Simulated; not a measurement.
**EuRhGe₃**

Method: PBE, scalar-relativistic; collinear spin; PAW, 420 eV, 10×10×10 k-mesh, Gaussian smearing of 0.05 eV. The datasets are the program's generated set soft_2.

```
Eu Ge Rh
1.0
    -2.21874    2.21874    5.06927
     2.21874   -2.21874    5.06927
     2.21874    2.21874   -5.06927
Eu Ge Rh
1 3 1
Direct
  0.00246 0.00246 0.00000
  0.24453 0.74453 0.50000
  0.74453 0.24453 0.50000
  0.58574 0.58574 0.00000
  0.34854 0.34854 0.00000
```

The chain of runs began from a structure of the Materials Project database, expanded in volume; all values here are this work's own. Such entries can be computed or ordered models and not known phases.

The geometry is fixed. Moments are started on Eu in several ways. q is the propagation vector of an order in a doubled cell, in units of this cell's reciprocal vectors; doubled cells take an equivalent mesh or are counted from a ferromagnetic run in the same cell, unless said otherwise. Energies count from the first row, the state in which the cell was relaxed.

The starts:
- ferromagnetic
- no spin polarisation
- antiparallel, q = (0, 0, 1/2)
- antiparallel, q = (0, 1/2, 0)
- antiparallel, q = (1/2, 1/2, 1/2)

Q: Which start ends lowest?

A: None is resolved: all magnetic starts end within 0.9 meV/atom of each other.

```tsv
start	largest typed moment (μB)	ΔE (meV/atom)	gap on the mesh (eV)	P (GPa)	final spin moments (μB)
ferromagnetic	7.00	0.0	metal	0.0	Eu 6.70
no spin polarisation	0.00	1394.3	metal	-2.5	none
antiparallel, q = (0, 0, 1/2)	7.00	-0.7	metal	0.0	Eu 6.71, -6.71
antiparallel, q = (0, 1/2, 0)	7.00	-0.9	metal	0.0	Eu 6.70, -6.70
antiparallel, q = (1/2, 1/2, 1/2)	7.00	-0.8	metal	0.0	Eu 6.70, -6.70
```

The atoms aren't at rest in: no spin polarisation (forces up to 0.19 eV/Å), so relaxing would lower that row.

The row without spin polarisation prices the pairing of the open shell's electrons, not a magnetic ordering energy.

Only orders that fit these small cells were tried, so the real crystal's order may be another.

Without a U the 4f levels of Eu lie too near the Fermi level, so their share of the states there, and what hangs on it, is overstated. These numbers lack spin–orbit coupling. Site moments are of spin, integrated over atomic spheres.

Time and hardware: 7 of the runs behind this (inputs of 5 to 10 atoms) needed 22 s to 4 min of wall time each (median 2.6 min), on 4 threads of Arm Neoverse V2. Among them: PBE single point (5 runs, 5 to 10 atoms), 22 s to 4 min each; PBE cell relaxation (5 atoms), 3.2 min. Launch command: `dft run input.yaml --threads 4 --pin off --max-ram 7168MiB --backend cpu --events-out ev --progress --plain --runs-dir out`. Each time covers all that its run computed. The hosts were shared with other jobs. The program was a development build.
